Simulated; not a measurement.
Theory: DFT PBE, scalar-relativistic, plane waves, PAW.

Cutoff 420 eV; k points 9×9×9 on the computed 4-atom cell (Γ-centred); Gaussian smearing, width 0.01 eV; no spin polarisation.

```
Tl Sb Se
1.0
     2.17092    1.25338    7.50966
    -2.17092    1.25338    7.50966
     0.00000   -2.50676    7.50966
Tl Sb Se
1 1 2
Direct
  0.00000 0.00000 0.00000
  0.50000 0.50000 0.50000
  0.24664 0.24664 0.24664
  0.75336 0.75336 0.75336
```

Task: Is this geometry at equilibrium? Which atom feels the largest force?

Result: It isn't. Atom 3 (Se) feels (0.00, 0.00, -1.09) eV/Å, 1.092 eV/Å in size, and symmetry-related atoms feel the same size.

Task: Give all forces and the stress.

Result:
```json
{"atom": "Tl1", "Fx": "0.000", "Fy": "0.000", "Fz": "0.000"}
{"atom": "Sb2", "Fx": "0.000", "Fy": "0.000", "Fz": "0.000"}
{"atom": "Se3", "Fx": "0.000", "Fy": "0.000", "Fz": "-1.092"}
{"atom": "Se4", "Fx": "0.000", "Fy": "0.000", "Fz": "1.092"}
```
Stress (GPa, compression positive):
```
-2.87  0.00  0.00
 0.00 -2.87  0.00
 0.00  0.00 -3.67
```

Spin–orbit coupling is left out, which can shift energies with elements as heavy as these.

Time and hardware: the PBE single point behind this (4 atoms in its input) took 36 s of wall time on one thread (processor not recorded). The command was `dft run input.yaml --threads 1 --pin off --max-ram 1331MiB --backend cpu --events-out ev --progress --plain --runs-dir out`. The program was a development build.
